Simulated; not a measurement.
Te2Pd (Merenskyite):

```
Te Pd
1.0
     4.03650    0.00000    0.00000
    -2.01825    3.49571    0.00000
     0.00000    0.00000    5.12620
Te Pd
2 1
Direct
  0.66667 0.33333 0.75000
  0.33333 0.66667 0.25000
  0.00000 0.00000 0.00000
```

Base run:

```yaml
Program: an electronic-structure code
Functional: BLYP
Potentials_or_basis: built-in PAW
Cutoff: "420 eV (not typed: the program's choice for these potentials)"
k_mesh: 8 × 8 × 5
Occupations: fermi-dirac, width 0.05 eV
Spin: no spin polarisation
```

Its results: band gap on the k mesh none (metal or under the smearing width); pressure 13.2 GPa; largest force 1.261 eV/Å.

Q: The run is repeated on the same cell with these changes: functional from BLYP to revPBE. What comes out?

A: Band gap on the k mesh none (metal or under the smearing width); pressure 8.4 GPa; largest force 1.003 eV/Å.

Caveats: spin-orbit coupling is left out, which moves the levels of the heavy elements; the cell's inner coordinates are idealised or old, which leaves forces on the atoms; the PAW data sets come from PBE, with cores solved anew for the run's functional, which leaves a small shift of forces and pressure.

Wall-clock times with 3 atoms in the input: BLYP band structure, 23 s; revPBE band structure, 32 s. They ran on 2 threads of Intel Xeon at 2.5 GHz (Skylake/Cascade Lake). This isn't a like-for-like benchmark. The hosts were shared, so the times are rough. The program was a development build.
